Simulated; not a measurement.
The system is Ga2O3.

```
Ga O
1.0
     2.58793    1.46547    4.36517
    -2.35919    1.54186    4.21337
     0.18053   -3.38036    4.40910
Ga O
4 6
Direct
  0.32497 0.37031 0.35198
  0.14725 0.14440 0.13974
  0.64084 0.65814 0.63337
  0.84656 0.85934 0.85638
  0.55723 0.95958 0.24782
  0.24925 0.55421 0.94763
  0.95847 0.24755 0.54997
  0.44957 0.04090 0.75391
  0.74629 0.43623 0.08054
  0.07956 0.72935 0.43867
```

| Property | Result |
| --- | --- |
| Program | unnamed code |
| Task | relaxation of cell and atoms |
| Functional | PBEsol |
| Potentials or basis | built-in PAW |
| Cutoff | 420 eV (not typed: the program's choice for these potentials) |
| k mesh | 7 × 7 × 6 |
| Occupations | fermi-dirac, width 0.05 eV |
| Spin | no spin polarisation |

At the start: volume 10.44 Å³/atom.

Q: How do energy, volume and symmetry change on relaxing?

A: It ends after 11 steps and the volume is 9.71 Å³/atom (-7.0 %); space group R-3c (No. 167, to 0.05 Å).

The path:
| step | energy change (eV) | largest force (eV/Å) | volume (Å³) |
| --- | --- | --- | --- |
| 1 | 0.0000 | 4.7948 | 104.41 |
| 2 | -1.2207 | 2.9519 | 101.77 |
| 3 | -2.0271 | 0.9012 | 98.20 |
| 4 | -2.1172 | 0.0758 | 97.13 |
| 5 | -2.1197 | 0.0070 | 97.04 |
| 6 | -2.1196 | 0.0008 | 97.06 |
| 7 | -2.1232 | 0.0053 | 97.06 |
| 8 | -2.1246 | 0.0008 | 97.06 |
| 9 | -2.1247 | 0.0010 | 97.06 |
| 10 | -2.1247 | 0.0001 | 97.07 |
| 11 | -2.1247 | 0.0001 | 97.07 |

Final structure:
```cif
data_structure
_symmetry_space_group_name_H-M 'P 1'
_symmetry_Int_Tables_number 1
_cell_length_a 5.3321
_cell_length_b 5.3320
_cell_length_c 5.3321
_cell_angle_alpha 55.927
_cell_angle_beta 55.925
_cell_angle_gamma 55.925
_cell_volume 97.07
loop_
_atom_site_label
_atom_site_type_symbol
_atom_site_fract_x
_atom_site_fract_y
_atom_site_fract_z
_atom_site_occupancy
Ga1 Ga 0.35571 0.35570 0.35570 1
Ga2 Ga 0.14429 0.14430 0.14430 1
Ga3 Ga 0.64429 0.64430 0.64430 1
Ga4 Ga 0.85571 0.85570 0.85570 1
O1 O 0.55279 0.94722 0.25000 1
O2 O 0.25000 0.55278 0.94722 1
O3 O 0.94721 0.25000 0.55278 1
O4 O 0.44721 0.05278 0.75000 1
O5 O 0.75000 0.44722 0.05278 1
O6 O 0.05279 0.75000 0.44722 1
```

Caveat: the plane-wave basis is chosen anew once the cell has moved, so the energies of steps on either side of that aren't comparable; the pressure holds a Pulay correction of +0.9 GPa for the finite cutoff; the PAW data sets come from PBE, with cores solved anew for the run's functional, which leaves a small shift of forces and pressure.

Time and hardware: the PBEsol cell relaxation behind this (10 atoms in its input) took 6.4 min on 4 threads of Arm Neoverse V1, with a peak memory of 0.89 GiB. Command: `dft run input.yaml --threads 4 --pin off --max-ram 11264MiB --backend cpu --events-out ev --progress --plain --runs-dir out`. The host was shared with other jobs. The program was a development build.
